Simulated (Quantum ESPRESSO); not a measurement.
Runs of Quantum ESPRESSO 7.5 on LaBi. The structure is cubic, space group Fm-3m (No. 225). The conventional cell has a = 6.565 Å, b = 6.565 Å, c = 6.565 Å, α = 90.00°, β = 90.00°, γ = 90.00°. Bi (site symmetry m-3m) has 6 La at 3.28 Å as nearest neighbours. La (site symmetry m-3m) has 6 Bi at 3.28 Å as nearest neighbours. 

```tsv
task	level	potentials or basis	cell	k mesh	cutoff (eV)	smearing	iterations	form of the LDA correlation	k mesh for the Wannier functions	gap on the mesh (eV)	pressure (GPa)
Wannier functions	LDA	JTH 2.0 LDA	as given	5 × 5 × 5	680	fermi-dirac 0.05 eV	0	PW92	4 × 4 × 4	none	-1.7
phonons	PBEsol	PseudoDojo 0.4.1 SR PBEsol standard	relaxed	7 × 7 × 7	1497	cold 0.272 eV	-	-	-	none	0.0
phonons	LDA	JTH 2.0 LDA	relaxed	7 × 7 × 7	680	gaussian 0.2 eV	-	PW92	-	none	0.0
single point	PBEsol	PseudoDojo 0.4.1 SR PBEsol standard	as given	7 × 7 × 7	1497	fermi-dirac 0.05 eV	-	-	-	none	(a)
```

Alike in all rows: no spin polarisation.

Q: Estimate the missing entries.

A: (a) -0.2.

Caveats: spin-orbit coupling is left out, which moves the levels of the heavy elements.

A k mesh can miss the band edges, and the runs leave out spin-orbit coupling on Bi, La.

A gap of «none» marks a metal or a gap under the smearing width.

Not every run made on this cell is shown here.

Run times: 4 timed runs behind this took 32 s to 25 min of wall time each, on 1 to 2 threads or MPI ranks of various AMD EPYC and Arm Neoverse processors. Among them: PBEsol single point (2 atoms), 32 s on 2 MPI ranks; LDA phonon run, 14 min on one thread; PBEsol phonon run, 25 min on one thread. The times give a sense of scale, and aren't a controlled comparison. The hosts were shared with other jobs.
